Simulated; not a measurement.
# Sn2Pt: one contact scaled

An exercise on one series of results from a longer session: the logs are not shown, and one member is left open.

The COD entry's cell or inner coordinates are ideal or old and differ from later refinements, so a difference from it is no clean test against experiment.

Computed with an electronic-structure code (DFT, PBE, PAW with the program's default frozen-core files, scalar-relativistic, unless a step's input says otherwise).

2 further runs of the same task are left out: 2 that didn't finish.

## The structure to begin with

Symmetry: Fm-3m, No. 225, cubic system. Conventional cell: a = 6.425 Å, b = 6.425 Å, c = 6.425 Å, α = 90.00°, β = 90.00°, γ = 90.00°. Sn (site symmetry -43m) has 4 Pt at 2.78 Å as nearest neighbours. Around Pt (site symmetry m-3m) lie 8 Sn at 2.78 Å.

Coordinates:

```
Sn Pt
1.0
     0.00000    3.21250    3.21250
     3.21250    0.00000    3.21250
     3.21250    3.21250    0.00000
Sn Pt
2 1
Direct
  0.25000 0.25000 0.25000
  0.75000 0.75000 0.75000
  0.00000 0.00000 0.00000
```

Atoms are numbered in the order of the input: Sn1, Sn2, Pt3.

Set-up of the first run:

Contents of input.yaml:

```yaml
crystal:
  lattice:
    - [0.0, 3.2125, 3.2125]
    - [3.2125, 0.0, 3.2125]
    - [3.2125, 3.2125, 0.0]
  atoms:
    - { symbol: Sn, position: [0.25, 0.25, 0.25] }
    - { symbol: Sn, position: [0.75, 0.75, 0.75] }
    - { symbol: Pt, position: [0.0, 0.0, 0.0] }
kpoints:
  mp_grid: { grid: [8, 8, 8] }
scf:
  occupations: { method: fermi_dirac, width: 0.05 }
hamiltonian:
  xc: pbe
  pseudopotentials: { kind: paw }
output:
  forces: true
  stress: true
  eigenvalues: true
  efg: { contact_densities: true }
  populations: true
  write_density: true
  write_potential: true
  elf: true
  volumetric_format: npy
```

Launch:

```bash
dft run input.yaml --threads 1 --pin off --max-ram 3072MiB --backend cpu --events-out ev --progress --plain --runs-dir out
```

Among the steps run: Shortest bond scaled by 1, PAW; Shortest bond scaled by 0.94, PAW; Shortest bond scaled by 0.88, PAW; Shortest bond scaled by 0.7, PAW; Shortest bond scaled by 0.64, PAW; Shortest bond scaled by 0.64, PAW (partial_waves polarizable).

One table of the session follows, with a row left open; its other results are not shown here.

```
                         method  length (Å)  F from the given length (eV/cell)  force along the bond (eV/Å)  pressure (GPa)  largest force (eV/Å)
                            PAW       1.781                                  ?                            ?               ?                     ?
                            PAW       1.947                              6.254                       27.310           49.75                27.526
                            PAW       2.448                              0.451                        3.244           10.15                 3.284
                            PAW       2.615                              0.094                        1.218            7.10                 1.231
                            PAW       2.782                              0.000                        0.000            6.29                 0.000
PAW (partial_waves polarizable)       1.781                                  –                       53.822           86.53                54.151
```

Q: Estimate the row for PAW, 1.781 from the others.

As computed: F from the given length (eV/cell): 12.774; force along the bond (eV/Å): 53.896; pressure (GPa): 86.64; largest force (eV/Å): 54.225.

To keep in mind: Warnings in the runs' records: gradients without spin orbit.

Cost: 6 timed runs behind this (inputs of 3 atoms) took 3.4 to 9.5 s of wall time each (median 7.8 s), on one thread of Intel Xeon 6975P-C (Granite Rapids). The hosts were shared, so the times are rough. The program was a development build.
